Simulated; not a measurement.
# SnS under changes of volume

One of the cells (24.389 Å³/atom); the others are scaled copies at fixed shape and fractional positions:

```
Sn S
1.0
     0.00000    2.90000    2.90000
     2.90000    0.00000    2.90000
     2.90000    2.90000    0.00000
Sn S
1 1
Cartesian
  2.9000 2.9000 2.9000
  0.0000 0.0000 0.0000
```

Measurements of this composition are mostly on another form, of space group No. 62.

* Program: an electronic-structure code
* Functional: PBE
* Potentials or basis: built-in PAW
* Cutoff: 420 eV (not typed: the program's choice for these potentials)
* k mesh: 8 × 8 × 8
* Occupations: fermi-dirac, width 0.05 eV
* Spin: no spin polarisation

```tsv
volume (Å³/atom)	energy over the lowest point (meV/atom)	pressure (GPa)	gap on the mesh (eV)
22.926	32.10	5.4	0.71
23.413	17.86	3.9	0.68
23.901	8.04	2.5	0.66
24.389	2.21	1.3	0.63
24.877	0.00	0.2	0.53
25.365	1.06	-0.8	0.44
25.852	?	?	?
```

**Question.** What does the run at 25.852 Å³/atom give?

**Answer.** Energy over the lowest point 5.10 meV/atom; pressure -1.8 GPa; gap on the mesh 0.36 eV.

Worked out: A Birch-Murnaghan fit of order 3 (a polynomial in V^(-2/3)) to the other rows has its minimum at 24.96 Å³/atom with B0 = V·E''(V) = 54 GPa and B' = 4.2. It gives 5.06 meV/atom at 25.852 Å³/atom, against the run's 5.10, and -dE/dV = -1.8 GPa, against -1.8. A parabola through the other rows of the gap, of slope -6.5 eV per unit of ln V there, extrapolates to 0.33 eV, against the run's 0.36.

Energies are extrapolated to zero smearing.

Caveats: spin-orbit coupling is left out, which moves the levels of the heavy elements.

A mesh can miss the band edges.

Cost: 7 timed runs behind this (PBE single point; inputs of 2 atoms) took 1.4 to 2.3 s of wall time each (median 1.6 s), on one thread of Intel Xeon at 2.3 GHz. Launch command: `dft run input.yaml --threads 1 --pin off --max-ram 3584MiB --backend cpu --events-out ev --progress --plain --runs-dir out`. The hosts were shared with other jobs. The program was a development build.
